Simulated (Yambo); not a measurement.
# AlAs (F-43m) in Yambo: further runs

The runs below take AlAs through energy-loss spectrum, with PBE.

All numbers are computed with Yambo 5.3.0; they aren't measurements. Logs are shortened: lines on timing, memory, paths and dates and some standing lists are left out, and cuts for length are marked.

## 1. Starting point

It takes space group F-43m (No. 216, cubic). The conventional cell has a = 5.661 Å, b = 5.661 Å, c = 5.661 Å, α = 90.00°, β = 90.00°, γ = 90.00°. Around As (site symmetry -43m) lie 4 Al at 2.45 Å. Al (site symmetry -43m) has 4 As at 2.45 Å as nearest neighbours.

## 2. Energy-loss spectrum, PBE

eels2.in reads:

```
optics
chi
Chimod= "HARTREE"
% BndsRnXd
 1 | 39 |
%
NGsBlkXd= 3 Ry
% LongDrXd
 1 | 1 | 1 |
%
% QpntsRXd
 4 | 4 |
%
% EnRngeXd
 0 | 50 | eV
%
% DmRngeXd
 0.3 | 0.3 | eV
%
ETStpsXd= 250
```

scf.in reads:

```
&CONTROL
  calculation = 'scf'
  prefix = 'pwscf'
  outdir = './tmp'
  pseudo_dir = './pseudo'
/
&SYSTEM
  ibrav = 0
  nat = 2
  ntyp = 2
  ecutwfc = 84
  nbnd = 15
  occupations = 'smearing'
  smearing = 'fd'
  degauss = 0.00367493
  force_symmorphic = .true.
/
&ELECTRONS
  conv_thr = 4d-10
  electron_maxstep = 120
  mixing_beta = 0.5
/
ATOMIC_SPECIES
As    74.9216 As.upf
Al    26.9815 Al.upf
CELL_PARAMETERS angstrom
   0.0000000000    2.8304000000    2.8304000000
   2.8304000000    0.0000000000    2.8304000000
   2.8304000000    2.8304000000    0.0000000000
ATOMIC_POSITIONS crystal
As     0.7500000000    0.7500000000    0.7500000000
Al     0.0000000000    0.0000000000    0.0000000000
K_POINTS automatic
12 12 12 0 0 0
```

nscf.in reads:

```
&CONTROL
  calculation = 'nscf'
  prefix = 'pwscf'
  outdir = './tmp'
  pseudo_dir = './pseudo'
/
&SYSTEM
  ibrav = 0
  nat = 2
  ntyp = 2
  ecutwfc = 84
  nbnd = 39
  occupations = 'fixed'
  force_symmorphic = .true.
/
&ELECTRONS
  conv_thr = 1d-08
  diago_full_acc = .true.
  diago_thr_init = 1d-06
/
ATOMIC_SPECIES
As    74.9216 As.upf
Al    26.9815 Al.upf
CELL_PARAMETERS angstrom
   0.0000000000    2.8304000000    2.8304000000
   2.8304000000    0.0000000000    2.8304000000
   2.8304000000    2.8304000000    0.0000000000
ATOMIC_POSITIONS crystal
As     0.7500000000    0.7500000000    0.7500000000
Al     0.0000000000    0.0000000000    0.0000000000
K_POINTS automatic
12 12 12 0 0 0
```

Potentials or basis: PseudoDojo 0.4.1 SR PBE standard.

Run with:

```sh
$ OMP_NUM_THREADS=1 pw.x -in scf.in > scf.out
$ OMP_NUM_THREADS=1 pw.x -in nscf.in > nscf.out
$ cd tmp/pwscf.save; p2y; mv SAVE ../..; cd ../..
$ OMP_NUM_THREADS=1 yambo
$ OMP_NUM_THREADS=1 yambo -F eels2.in -J eels2 -C eels2_out
```

Yambo's report:

```text
[... sections 02.01 to 02.04 as in the set-up run ...]

  [02.05] Energies & Occupations
  ==============================

  [X] === General ===
  [X] Electronic Temperature                        :  0.000000  0.000000 [eV K]
  [X] Bosonic    Temperature                        :  0.000000  0.000000 [eV K]
  [X] Finite Temperature mode                       : no
  [X] El. density                                   :  0.39692E+24 [cm-3]
  [X] Fermi Level                                   :  6.499197 [eV]

  [X] === Gaps and Widths ===
  [X] Conduction Band Min                           :  1.440049 [eV]
  [X] Valence Band Max                              :  0.000000 [eV]
  [X] Filled Bands                                  :   9
  [X] Empty Bands                                   :   10   39
  [X] Direct Gap                                    :  2.046153 [eV]
  [X] Direct Gap localized at k                     :  1
  [X] Indirect Gap                                  :  1.440049 [eV]
  [X] Indirect Gap between kpts                     :    1   43
  [X] Last valence band width                       :  2.820445 [eV]
  [X] 1st conduction band width                     :  2.891902 [eV]

 [03] Transferred momenta grid and indexing
 ==========================================

 IBZ Q-points                                      :   72
 BZ  Q-points                                      :  1728

 K/Q-points units:
 rlu = crystal or reduced units; cc = cartesian coordinates; iku = interal k-units

 Q [ 1]         [rlu]:  0.000000  0.000000  0.000000
 Q [ 2]         [rlu]:  0.29508E-17  0.29508E-17  0.83333E-01
 Q [ 3]         [rlu]:  0.59016E-17  0.59016E-17  0.16667
 Q [ 4]         [rlu]:  0.81056E-17  0.81056E-17  0.25000
 Q [ 5]         [rlu]:  0.11803E-16  0.11803E-16  0.33333
 Q [ 6]         [rlu]:  0.12939E-18  0.12939E-18  0.41667
 Q [ 7]         [rlu]: -0.16211E-16 -0.16211E-16 -0.50000
 Q [ 8]         [rlu]:  0.32408E-17  0.83333E-01  0.83333E-01
 Q [ 9]         [rlu]:  0.21703E-16  0.83333E-01  0.16667
 Q [10]         [rlu]: -0.59122E-17  0.83333E-01  0.25000
 Q [11]         [rlu]:  0.81056E-17  0.83333E-01  0.33333
 Q [12]         [rlu]: -0.35452E-16  0.83333E-01  0.41667
 Q [13]         [rlu]: -0.16383E-16  0.83333E-01  0.50000
 Q [14]         [rlu]:  0.30122E-18  0.83333E-01 -0.41667
 Q [15]         [rlu]:  0.11114E-16  0.83333E-01 -0.33333
[... 33 lines left out ...]
 Q [49]         [rlu]:  0.083333  0.250000  0.333333
 Q [50]         [rlu]:  0.083333  0.250000  0.416667

 Remaining 22 points informations can be written running with -fatlog

 [04] Optics
 ===========

 [WF-X loader] Normalization (few states)  min/max  :  0.45278E-17   1.0000

 [X-CG] R(p) Tot o/o(of R):    46718   466560      100
```

Run time: 15 min. Hardware: 1 thread of Intel Xeon at 2.50GHz (Skylake/Cascade Lake), shared host; peak memory 0.89 GiB.

What came out:

```yaml
Band_gap_on_the_k_mesh_mean-field_level: 1.44 eV, indirect (least direct gap 2.05 eV)
Peak_of_the_energy-loss_function: 16.5 eV
```

Energy-loss function at q = [0.0, 0.0, 0.25] (reciprocal lattice):
```csv
energy (eV),loss
0.0,0.007
2.2,0.010
4.4,0.043
6.4,0.099
8.6,0.224
10.8,0.392
13.1,0.852
15.3,2.014
17.5,2.275
19.5,1.347
21.7,0.681
23.9,0.382
26.1,0.226
28.3,0.126
30.5,0.082
32.5,0.057
34.7,0.045
36.9,0.052
39.2,0.076
41.4,0.073
43.6,0.072
45.6,0.072
47.8,0.062
50.0,0.059
```

A k mesh can miss the band edges. Expect the measured gap to be larger: semilocal functionals such as PBE lack the derivative discontinuity.

## 3. Energy-loss spectrum, PBE

eels3.in reads:

```
optics
chi
Chimod= "HARTREE"
% BndsRnXd
 1 | 39 |
%
NGsBlkXd= 3 Ry
% LongDrXd
 1 | 1 | 1 |
%
% QpntsRXd
 5 | 5 |
%
% EnRngeXd
 0 | 50 | eV
%
% DmRngeXd
 0.3 | 0.3 | eV
%
ETStpsXd= 250
```

scf.in is that of step 2.

nscf.in is that of step 2.

Potentials or basis: PseudoDojo 0.4.1 SR PBE standard.

Run with:

```sh
$ OMP_NUM_THREADS=1 pw.x -in scf.in > scf.out
$ OMP_NUM_THREADS=1 pw.x -in nscf.in > nscf.out
$ cd tmp/pwscf.save; p2y; mv SAVE ../..; cd ../..
$ OMP_NUM_THREADS=1 yambo
$ OMP_NUM_THREADS=1 yambo -F eels3.in -J eels3 -C eels3_out
```

Yambo's report:

```text
[... sections 02.01 to 02.04 as in the set-up run ...]

  [02.05] Energies & Occupations
  ==============================

  [X] === General ===
  [X] Electronic Temperature                        :  0.000000  0.000000 [eV K]
  [X] Bosonic    Temperature                        :  0.000000  0.000000 [eV K]
  [X] Finite Temperature mode                       : no
  [X] El. density                                   :  0.39692E+24 [cm-3]
  [X] Fermi Level                                   :  6.499197 [eV]

  [X] === Gaps and Widths ===
  [X] Conduction Band Min                           :  1.440049 [eV]
  [X] Valence Band Max                              :  0.000000 [eV]
  [X] Filled Bands                                  :   9
  [X] Empty Bands                                   :   10   39
  [X] Direct Gap                                    :  2.046153 [eV]
  [X] Direct Gap localized at k                     :  1
  [X] Indirect Gap                                  :  1.440049 [eV]
  [X] Indirect Gap between kpts                     :    1   43
  [X] Last valence band width                       :  2.820445 [eV]
  [X] 1st conduction band width                     :  2.891902 [eV]

 [03] Transferred momenta grid and indexing
 ==========================================

 IBZ Q-points                                      :   72
 BZ  Q-points                                      :  1728

 K/Q-points units:
 rlu = crystal or reduced units; cc = cartesian coordinates; iku = interal k-units

 Q [ 1]         [rlu]:  0.000000  0.000000  0.000000
 Q [ 2]         [rlu]:  0.29508E-17  0.29508E-17  0.83333E-01
 Q [ 3]         [rlu]:  0.59016E-17  0.59016E-17  0.16667
 Q [ 4]         [rlu]:  0.81056E-17  0.81056E-17  0.25000
 Q [ 5]         [rlu]:  0.11803E-16  0.11803E-16  0.33333
 Q [ 6]         [rlu]:  0.12939E-18  0.12939E-18  0.41667
 Q [ 7]         [rlu]: -0.16211E-16 -0.16211E-16 -0.50000
 Q [ 8]         [rlu]:  0.32408E-17  0.83333E-01  0.83333E-01
 Q [ 9]         [rlu]:  0.21703E-16  0.83333E-01  0.16667
 Q [10]         [rlu]: -0.59122E-17  0.83333E-01  0.25000
 Q [11]         [rlu]:  0.81056E-17  0.83333E-01  0.33333
 Q [12]         [rlu]: -0.35452E-16  0.83333E-01  0.41667
 Q [13]         [rlu]: -0.16383E-16  0.83333E-01  0.50000
 Q [14]         [rlu]:  0.30122E-18  0.83333E-01 -0.41667
 Q [15]         [rlu]:  0.11114E-16  0.83333E-01 -0.33333
[... 33 lines left out ...]
 Q [49]         [rlu]:  0.083333  0.250000  0.333333
 Q [50]         [rlu]:  0.083333  0.250000  0.416667

 Remaining 22 points informations can be written running with -fatlog

 [04] Optics
 ===========

 [WF-X loader] Normalization (few states)  min/max  :  0.45278E-17   1.0000

 [X-CG] R(p) Tot o/o(of R):    47304   466560      100
```

It took 16 min on 1 thread of Intel Xeon at 2.50GHz (Skylake/Cascade Lake), shared host; peak memory 0.89 GiB.

What came out:

```
Band gap on the k mesh, mean-field level : 1.44 eV, indirect (least direct gap 2.05 eV)
Peak of the energy-loss function         : 17.7 eV
```

Energy-loss function at q = [0.0, 0.0, 0.33333] (reciprocal lattice):
| energy (eV) | loss |
| --- | --- |
| 0.0 | 0.007 |
| 2.2 | 0.009 |
| 4.4 | 0.034 |
| 6.4 | 0.085 |
| 8.6 | 0.184 |
| 10.8 | 0.329 |
| 13.1 | 0.800 |
| 15.3 | 1.490 |
| 17.5 | 2.190 |
| 19.5 | 1.611 |
| 21.7 | 0.866 |
| 23.9 | 0.426 |
| 26.1 | 0.235 |
| 28.3 | 0.132 |
| 30.5 | 0.092 |
| 32.5 | 0.063 |
| 34.7 | 0.047 |
| 36.9 | 0.055 |
| 39.2 | 0.076 |
| 41.4 | 0.073 |
| 43.6 | 0.072 |
| 45.6 | 0.071 |
| 47.8 | 0.061 |
| 50.0 | 0.058 |

## 4. Energy-loss spectrum, PBE

eels4.in reads:

```
optics
chi
Chimod= "HARTREE"
% BndsRnXd
 1 | 39 |
%
NGsBlkXd= 3 Ry
% LongDrXd
 1 | 1 | 1 |
%
% QpntsRXd
 6 | 6 |
%
% EnRngeXd
 0 | 50 | eV
%
% DmRngeXd
 0.3 | 0.3 | eV
%
ETStpsXd= 250
```

scf.in is that of step 3.

nscf.in is that of step 3.

Potentials or basis: PseudoDojo 0.4.1 SR PBE standard.

Run with:

```sh
$ OMP_NUM_THREADS=1 pw.x -in scf.in > scf.out
$ OMP_NUM_THREADS=1 pw.x -in nscf.in > nscf.out
$ cd tmp/pwscf.save; p2y; mv SAVE ../..; cd ../..
$ OMP_NUM_THREADS=1 yambo
$ OMP_NUM_THREADS=1 yambo -F eels4.in -J eels4 -C eels4_out
```

Yambo's report:

```text
[... sections 02.01 to 02.04 as in the set-up run ...]

  [02.05] Energies & Occupations
  ==============================

  [X] === General ===
  [X] Electronic Temperature                        :  0.000000  0.000000 [eV K]
  [X] Bosonic    Temperature                        :  0.000000  0.000000 [eV K]
  [X] Finite Temperature mode                       : no
  [X] El. density                                   :  0.39692E+24 [cm-3]
  [X] Fermi Level                                   :  6.499197 [eV]

  [X] === Gaps and Widths ===
  [X] Conduction Band Min                           :  1.440049 [eV]
  [X] Valence Band Max                              :  0.000000 [eV]
  [X] Filled Bands                                  :   9
  [X] Empty Bands                                   :   10   39
  [X] Direct Gap                                    :  2.046153 [eV]
  [X] Direct Gap localized at k                     :  1
  [X] Indirect Gap                                  :  1.440049 [eV]
  [X] Indirect Gap between kpts                     :    1   43
  [X] Last valence band width                       :  2.820445 [eV]
  [X] 1st conduction band width                     :  2.891902 [eV]

 [03] Transferred momenta grid and indexing
 ==========================================

 IBZ Q-points                                      :   72
 BZ  Q-points                                      :  1728

 K/Q-points units:
 rlu = crystal or reduced units; cc = cartesian coordinates; iku = interal k-units

 Q [ 1]         [rlu]:  0.000000  0.000000  0.000000
 Q [ 2]         [rlu]:  0.29508E-17  0.29508E-17  0.83333E-01
 Q [ 3]         [rlu]:  0.59016E-17  0.59016E-17  0.16667
 Q [ 4]         [rlu]:  0.81056E-17  0.81056E-17  0.25000
 Q [ 5]         [rlu]:  0.11803E-16  0.11803E-16  0.33333
 Q [ 6]         [rlu]:  0.12939E-18  0.12939E-18  0.41667
 Q [ 7]         [rlu]: -0.16211E-16 -0.16211E-16 -0.50000
 Q [ 8]         [rlu]:  0.32408E-17  0.83333E-01  0.83333E-01
 Q [ 9]         [rlu]:  0.21703E-16  0.83333E-01  0.16667
 Q [10]         [rlu]: -0.59122E-17  0.83333E-01  0.25000
 Q [11]         [rlu]:  0.81056E-17  0.83333E-01  0.33333
 Q [12]         [rlu]: -0.35452E-16  0.83333E-01  0.41667
 Q [13]         [rlu]: -0.16383E-16  0.83333E-01  0.50000
 Q [14]         [rlu]:  0.30122E-18  0.83333E-01 -0.41667
 Q [15]         [rlu]:  0.11114E-16  0.83333E-01 -0.33333
[... 33 lines left out ...]
 Q [49]         [rlu]:  0.083333  0.250000  0.333333
 Q [50]         [rlu]:  0.083333  0.250000  0.416667

 Remaining 22 points informations can be written running with -fatlog

 [04] Optics
 ===========

 [WF-X loader] Normalization (few states)  min/max  :  0.45278E-17   1.0000

 [X-CG] R(p) Tot o/o(of R):    45727   466560      100
```

Run time: 14 min. Hardware: 1 thread of Intel Xeon at 2.50GHz (Skylake/Cascade Lake), shared host; peak memory 0.89 GiB.

Results:

- Band gap on the k mesh, mean-field level: 1.44 eV, indirect (least direct gap 2.05 eV)
- Peak of the energy-loss function: 18.5 eV

Energy-loss function at q = [0.0, 0.0, 0.41667] (reciprocal lattice):
```tsv
energy (eV)	loss
0.0	0.007
2.2	0.009
4.4	0.028
6.4	0.075
8.6	0.168
10.8	0.275
13.1	0.696
15.3	1.032
17.5	1.756
19.5	1.767
21.7	1.143
23.9	0.502
26.1	0.266
28.3	0.146
30.5	0.101
32.5	0.072
34.7	0.051
36.9	0.059
39.2	0.078
41.4	0.074
43.6	0.072
45.6	0.070
47.8	0.061
50.0	0.058
```

## 5. Energy-loss spectrum, PBE

eels5.in reads:

```
optics
chi
Chimod= "HARTREE"
% BndsRnXd
 1 | 39 |
%
NGsBlkXd= 3 Ry
% LongDrXd
 1 | 1 | 1 |
%
% QpntsRXd
 7 | 7 |
%
% EnRngeXd
 0 | 50 | eV
%
% DmRngeXd
 0.3 | 0.3 | eV
%
ETStpsXd= 250
```

scf.in is that of step 4.

nscf.in is that of step 4.

Potentials or basis: PseudoDojo 0.4.1 SR PBE standard.

Run with:

```sh
$ OMP_NUM_THREADS=1 pw.x -in scf.in > scf.out
$ OMP_NUM_THREADS=1 pw.x -in nscf.in > nscf.out
$ cd tmp/pwscf.save; p2y; mv SAVE ../..; cd ../..
$ OMP_NUM_THREADS=1 yambo
$ OMP_NUM_THREADS=1 yambo -F eels5.in -J eels5 -C eels5_out
```

Yambo's report:

```text
[... sections 02.01 to 02.04 as in the set-up run ...]

  [02.05] Energies & Occupations
  ==============================

  [X] === General ===
  [X] Electronic Temperature                        :  0.000000  0.000000 [eV K]
  [X] Bosonic    Temperature                        :  0.000000  0.000000 [eV K]
  [X] Finite Temperature mode                       : no
  [X] El. density                                   :  0.39692E+24 [cm-3]
  [X] Fermi Level                                   :  6.499197 [eV]

  [X] === Gaps and Widths ===
  [X] Conduction Band Min                           :  1.440049 [eV]
  [X] Valence Band Max                              :  0.000000 [eV]
  [X] Filled Bands                                  :   9
  [X] Empty Bands                                   :   10   39
  [X] Direct Gap                                    :  2.046153 [eV]
  [X] Direct Gap localized at k                     :  1
  [X] Indirect Gap                                  :  1.440049 [eV]
  [X] Indirect Gap between kpts                     :    1   43
  [X] Last valence band width                       :  2.820445 [eV]
  [X] 1st conduction band width                     :  2.891902 [eV]

 [03] Transferred momenta grid and indexing
 ==========================================

 IBZ Q-points                                      :   72
 BZ  Q-points                                      :  1728

 K/Q-points units:
 rlu = crystal or reduced units; cc = cartesian coordinates; iku = interal k-units

 Q [ 1]         [rlu]:  0.000000  0.000000  0.000000
 Q [ 2]         [rlu]:  0.29508E-17  0.29508E-17  0.83333E-01
 Q [ 3]         [rlu]:  0.59016E-17  0.59016E-17  0.16667
 Q [ 4]         [rlu]:  0.81056E-17  0.81056E-17  0.25000
 Q [ 5]         [rlu]:  0.11803E-16  0.11803E-16  0.33333
 Q [ 6]         [rlu]:  0.12939E-18  0.12939E-18  0.41667
 Q [ 7]         [rlu]: -0.16211E-16 -0.16211E-16 -0.50000
 Q [ 8]         [rlu]:  0.32408E-17  0.83333E-01  0.83333E-01
 Q [ 9]         [rlu]:  0.21703E-16  0.83333E-01  0.16667
 Q [10]         [rlu]: -0.59122E-17  0.83333E-01  0.25000
 Q [11]         [rlu]:  0.81056E-17  0.83333E-01  0.33333
 Q [12]         [rlu]: -0.35452E-16  0.83333E-01  0.41667
 Q [13]         [rlu]: -0.16383E-16  0.83333E-01  0.50000
 Q [14]         [rlu]:  0.30122E-18  0.83333E-01 -0.41667
 Q [15]         [rlu]:  0.11114E-16  0.83333E-01 -0.33333
 Q [16]         [rlu]: -0.11803E-16  0.83333E-01 -0.25000
 Q [17]         [rlu]: -0.31733E-16  0.83333E-01 -0.16667
 Q [18]         [rlu]: -0.59016E-17  0.83333E-01 -0.83333E-01
 Q [19]         [rlu]:  0.64815E-17  0.16667      0.16667
 Q [20]         [rlu]:  0.98897E-17  0.16667      0.25000
 Q [21]         [rlu]:  0.43407E-16  0.16667      0.33333
 Q [22]         [rlu]:  0.39775E-17  0.16667      0.41667
 Q [23]         [rlu]: -0.76962E-17  0.16667      0.50000
 Q [24]         [rlu]:  0.37187E-17  0.16667     -0.41667
 Q [25]         [rlu]: -0.63466E-16  0.16667     -0.33333
 Q [26]         [rlu]:  0.39987E-17  0.16667     -0.25000
 Q [27]         [rlu]: -0.11803E-16  0.16667     -0.16667
 Q [28]         [rlu]:  0.97223E-17  0.25000      0.25000
 Q [29]         [rlu]:  0.14018E-16  0.25000      0.33333
 Q [30]         [rlu]:  0.17715E-16  0.25000      0.41667
 Q [31]         [rlu]:  0.60982E-16  0.25000      0.50000
 Q [32]         [rlu]: -0.23606E-16  0.25000     -0.41667
 Q [33]         [rlu]: -0.45375E-17  0.25000     -0.33333
 Q [34]         [rlu]: -0.16211E-16  0.25000     -0.25000
 Q [35]         [rlu]:  0.12963E-16  0.33333      0.33333
 Q [36]         [rlu]:  0.16082E-16  0.33333      0.41667
 Q [37]         [rlu]:  0.14158E-16  0.33333      0.50000
 Q [38]         [rlu]: -0.14028E-16  0.33333      0.58333
 Q [39]         [rlu]: -0.23606E-16  0.33333     -0.33333
 Q [40]         [rlu]:  0.16204E-16  0.41667      0.41667
 Q [41]         [rlu]: -0.49179E-16  0.41667      0.50000
 Q [42]         [rlu]:  0.94591E-17  0.41667      0.58333
 Q [43]         [rlu]: -0.19445E-16 -0.50000     -0.50000
 Q [44]         [rlu]:  0.083333  0.166667  0.250000
 Q [45]         [rlu]:  0.083333  0.166667  0.333333
 Q [46]         [rlu]:  0.083333  0.166667  0.416667
 Q [47]         [rlu]:  0.083333  0.166667  0.500000
 Q [48]         [rlu]:  0.083333  0.166667 -0.416667
 Q [49]         [rlu]:  0.083333  0.250000  0.333333
 Q [50]         [rlu]:  0.083333  0.250000  0.416667

 Remaining 22 points informations can be written running with -fatlog

 [04] Optics
 ===========

 [WF-X loader] Normalization (few states)  min/max  :  0.45278E-17   1.0000

 [X-CG] R(p) Tot o/o(of R):    28298   466560      100
```

Run time: 13 min. Hardware: 1 thread of Intel Xeon at 2.50GHz (Skylake/Cascade Lake), shared host; peak memory 0.89 GiB.

Results:

- Band gap on the k mesh, mean-field level: 1.44 eV, indirect (least direct gap 2.05 eV)
- Peak of the energy-loss function: 20.3 eV

Energy-loss function at q = [0.0, 0.0, -0.5] (reciprocal lattice):
```tsv
energy (eV)	loss
0.0	0.007
2.2	0.009
4.4	0.026
6.4	0.073
8.6	0.163
10.8	0.269
13.1	0.521
15.3	0.785
17.5	1.347
19.5	1.611
21.7	1.481
23.9	0.636
26.1	0.341
28.3	0.178
30.5	0.122
32.5	0.087
34.7	0.061
36.9	0.065
39.2	0.080
41.4	0.076
43.6	0.073
45.6	0.070
47.8	0.061
50.0	0.057
```

A k mesh can miss the band edges.

(Continued in part 2 of 2.)
